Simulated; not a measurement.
Relaxed bulk GaAs:

```cif
data_structure
_symmetry_space_group_name_H-M 'P6_3mc'
_symmetry_Int_Tables_number 186
_cell_length_a 3.9891
_cell_length_b 3.9891
_cell_length_c 6.5763
_cell_angle_alpha 90.000
_cell_angle_beta 90.000
_cell_angle_gamma 120.000
_cell_volume 90.63
loop_
_atom_site_label
_atom_site_type_symbol
_atom_site_symmetry_multiplicity
_atom_site_Wyckoff_symbol
_atom_site_fract_x
_atom_site_fract_y
_atom_site_fract_z
_atom_site_occupancy
Ga1 Ga 2 b 0.33333 0.66667 0.99999 1
As1 As 2 b 0.33333 0.66667 0.37401 1
```

Miller indices refer to the conventional cell of P6_3mc (No. 186), a = 3.989 Å, b = 3.989 Å, c = 6.576 Å, α = 90.00°, β = 90.00°, γ = 120.00°. The bulk's gap is 0.43 eV.

The (101) slab of 16 planes, 10.8 Å thick with 15 Å of vacuum as cut; outer planes As (top) and Ga (bottom).

Level of theory: DFT PBEsol, scalar-relativistic, plane waves, PAW. Settings: cutoff 420 eV, Γ-centred mesh 9×5×1 on the computed 16-atom cell, Gaussian smearing of 0.05 eV; no spin polarisation. A dipole correction removes the field between periodic images along c.

This cut of an insulator is polar or leaves open shells, so the slab is metallic here; real surfaces compensate by reconstruction or adsorbates. On relaxing, some neighbouring planes pass each other, so their spacing turns negative.

Results for the relaxed slab:

For the relaxed slab, the surface energy (mean of both faces) is 1.26 J/m². The gap of the slab on the mesh is none (metal or semimetal). The work function is 5.42 eV (top), 4.05 eV (bottom). The dipole of the slab along +c, per cell is -0.22 e·Å.

Relaxation lowers the energy by 0.241 J/m² a face; the largest move is 0.667 Å.

| plane (bottom to top) | atoms | spacing to next, bulk (Å) | relaxed (Å) | change (%) |
| --- | --- | --- | --- | --- |
| 1 | Ga | 0.510 | 1.733 | +240.0 |
| 2 | Ga | 0.634 | -0.086 | -113.6 |
| 3 | As | 0.510 | 0.508 | -0.3 |
| 4 | As | 1.405 | 1.454 | +3.5 |
| 5 | Ga | 0.510 | 0.537 | +5.4 |
| 6 | Ga | 0.634 | 0.645 | +1.6 |
| 7 | As | 0.510 | 0.462 | -9.3 |
| 8 | As | 1.405 | 1.423 | +1.3 |
| 9 | Ga | 0.510 | 0.554 | +8.7 |
| 10 | Ga | 0.634 | 0.581 | -8.4 |
| 11 | As | 0.510 | 0.513 | +0.6 |
| 12 | As | 1.405 | 1.437 | +2.3 |
| 13 | Ga | 0.510 | 0.562 | +10.3 |
| 14 | Ga | 0.634 | 0.283 | -55.4 |
| 15 | As | 0.510 | 0.936 | +83.6 |
| 16 | As |  |  |  |

Gaps are read on the k points sampled, so a band crossing between them can be missed.

The reference crystal is the wurtzite form of GaAs, which isn't its usual structure.

Wall time of the runs, where recorded: PBEsol cell relaxation (4 atoms), 34 s on 4 threads; PBEsol single point (2 runs, 4 to 16 atoms), 27 s to 3.9 min each on 1 to 2 threads; PBEsol relaxation (16 atoms), 37 min on 2 threads. They ran on various Arm Neoverse and Intel Xeon processors. Launch command of the longest: `dft run input.yaml --threads 2 --pin off --max-ram 5120MiB --backend cpu --events-out ev --progress --plain --runs-dir out`. The times give a sense of scale, and aren't a controlled comparison. The hosts were shared, and the program was a development build.
